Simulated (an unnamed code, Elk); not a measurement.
## Density of states of YHg

```
CELL_PARAMETERS angstrom
3.70624 0.00000 0.00000
0.00000 3.70624 0.00000
0.00000 0.00000 3.70624
ATOMIC_POSITIONS crystal
Y 0.50000 0.50000 0.50000
Hg 0.00000 0.00000 0.00000
```

Conventional cell: a = 3.706 Å, b = 3.706 Å, c = 3.706 Å, α = 90.00°, β = 90.00°, γ = 90.00°. Around Y (atom 1) lie 8 Hg at 3.21 Å. Hg (atom 2) is surrounded by 8 Y at 3.21 Å.

Structure from Materials Project entry mp-2399 (possibly hypothetical), not relaxed further.

Spin polarisation is left out, and whether a magnetic state lies lower isn't shown here.

No spin–orbit coupling, which matters for the heavy atoms here.

Theory: DFT, PBE, all-electron APW+lo, Dirac cores, scalar-relativistic bands (Elk 11.2.3 with local patches).

The runs use a Γ-centred 8×8×8 k mesh, Fermi–Dirac smearing of 0.0272 eV, R·Kmax = 8 on the mean sphere radius, lmax = 10, no spin polarisation; the unnamed code's LAPW agrees with Elk's plain run of this crystal in finding no gap (where the two part, Elk's levels and gaps are left out).

States per eV and cell, averaged over 0.6 eV, from -7.8 to 6.4 eV, with energies (bin centres) from the Fermi level; empty bins are left out. The partial columns, the largest 4 alone, are parts inside the muffin-tin spheres by angular momentum, or the part between the spheres (interstitial), summed over atoms of an element.

```tsv
E (eV)	total	Hg d	interstitial	Y d	Hg p
-7.6	8.31	7.39	0.69	0.05	0.01
-7.1	8.86	8.07	0.58	0.04	0.01
-6.5	0.72	0.42	0.14	0.00	0.01
-5.9	0.50	0.05	0.19	0.01	0.01
-5.3	0.90	0.09	0.32	0.03	0.02
-4.8	1.00	0.09	0.33	0.06	0.02
-4.2	0.34	0.02	0.11	0.03	0.01
-3.6	0.10	0.00	0.04	0.01	0.01
-3.0	0.15	0.00	0.08	0.01	0.03
-2.4	0.34	0.01	0.19	0.03	0.07
-1.9	0.92	0.03	0.48	0.13	0.19
-1.3	1.68	0.05	0.85	0.30	0.35
-0.7	1.15	0.04	0.56	0.25	0.22
-0.1	1.98	0.08	0.91	0.65	0.25
0.5	1.11	0.04	0.47	0.47	0.08
1.0	2.39	0.07	0.95	1.07	0.16
1.6	2.21	0.07	0.82	0.99	0.22
2.2	1.52	0.06	0.53	0.67	0.15
2.8	2.39	0.13	0.73	1.38	0.07
3.3	1.46	0.07	0.40	0.91	0.03
3.9	1.11	0.04	0.33	0.53	0.07
4.5	2.23	0.03	0.53	1.29	0.13
5.1	1.35	0.03	0.32	0.77	0.09
5.7	1.41	0.03	0.38	0.64	0.15
6.2	0.64	0.02	0.20	0.22	0.08
```

Question: Which of the resolved shells contributes most within 0.3 eV of the Fermi level?

Answer: Y d, with 37 % of all states there; Hg p follows with 10 %.

Question: Where is the centre of the filled Hg d states between -15 eV and the top of the filled states?

Answer: -7.21 eV from the Fermi level.

Wall time of the runs with 2 atoms in the input: unnamed code, 15 s on one thread (processor not recorded). Some hosts were shared with other jobs. The unnamed code was a development build.
